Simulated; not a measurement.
As on a N site in BN

Theory: DFT PBE+D3(BJ), scalar-relativistic, plane waves, PAW. Run with 420 eV cutoff, 3×3×3 k-mesh, Gaussian smearing of 0.01 eV, collinear spin in charge +1, -1 alone.

Host crystal, relaxed:

```yaml
crystal:
  lattice:
    - [1.25306, 0.72345, 3.29488]
    - [-1.25306, 0.72345, 3.29488]
    - [0.00000, -1.44691, 3.29488]
  atoms:
    - { symbol: B, position: [0.99970, 0.99970, 0.99970] }
    - { symbol: N, position: [0.33274, 0.33274, 0.33274] }
```

Supercell of 48 atoms, rows in host cell vectors: -3 2 2; -3 3 -1; -3 -1 3. Atoms relax at the host's cell, keeping the symmetry that the supercell leaves at the site. The cell is small, so energies carry finite-size errors of tenths of an eV. The host's Kohn–Sham gap is 4.16 eV.

Defect: As on a N site at (0.333, 0.333, 0.333) of the host cell, charge -1.

(1) Give the relaxed supercell.

Answers

(1)
```
B As N
1.0
    -6.26528   -3.61726    3.29488
    -7.51834    1.44691   -3.29488
    -2.50611   -7.23453   -3.29488
B As N
24 1 23
Direct
  0.00757 0.99509 0.99509
  0.81944 0.80150 0.04933
  0.81944 0.04933 0.80150
  0.64769 0.59391 0.09373
  0.19051 0.19212 0.94499
  0.65643 0.83974 0.83974
  0.16248 0.45634 0.72690
  0.64769 0.09373 0.59391
  0.16248 0.72690 0.45634
  0.19051 0.94499 0.19212
  0.49858 0.37577 0.12723
  0.48503 0.63437 0.88630
  0.01683 0.23775 0.73962
  0.48503 0.88630 0.63437
  0.98391 0.49859 0.49859
  0.49858 0.12723 0.37577
  0.01683 0.73962 0.23775
  0.35153 0.40632 0.90883
  0.35019 0.65860 0.65860
  0.84866 0.27733 0.53125
  0.35153 0.90883 0.40632
  0.84866 0.53125 0.27733
  0.66808 0.33210 0.33210
  0.34554 0.15957 0.15957
  0.95011 0.65507 0.65507
  0.96634 0.32718 0.58240
  0.96634 0.58240 0.32718
  0.77427 0.13814 0.64094
  0.30331 0.75341 0.50035
  0.79168 0.37888 0.37888
  0.29310 0.00543 0.25455
  0.77427 0.64094 0.13814
  0.29310 0.25455 0.00543
  0.30331 0.50035 0.75341
  0.56969 0.95777 0.70275
  0.60621 0.18404 0.43317
  0.13327 0.79452 0.28804
  0.60621 0.43317 0.18404
  0.12831 0.04448 0.04448
  0.56969 0.70275 0.95777
  0.13327 0.28804 0.79452
  0.44674 0.97298 0.47131
  0.44858 0.22005 0.22005
  0.94771 0.84533 0.09428
  0.44674 0.47131 0.97298
  0.94771 0.09428 0.84533
  0.74166 0.91403 0.91403
  0.44305 0.72497 0.72497
```
Around the defect: 2 B at 1.93 Å, 1 B at 1.94 Å, 1 B at 2.19 Å. The run ended with a moment of 0.93 μB, which may not be the ground spin state.

Wall-clock times with 48 atoms in the input, where recorded: PBE+D3(BJ) single point, 27 s on 4 threads of Arm Neoverse V2; PBE+D3(BJ) relaxation (3 runs), 5.8 to 12 min each on 4 threads of Arm Neoverse V1. Launch command: `dft run input.yaml --threads 4 --pin off --max-ram 8192MiB --backend cpu --events-out ev --progress --plain --runs-dir out`. This isn't a like-for-like benchmark. The machines were shared with other jobs. The program was a development build.
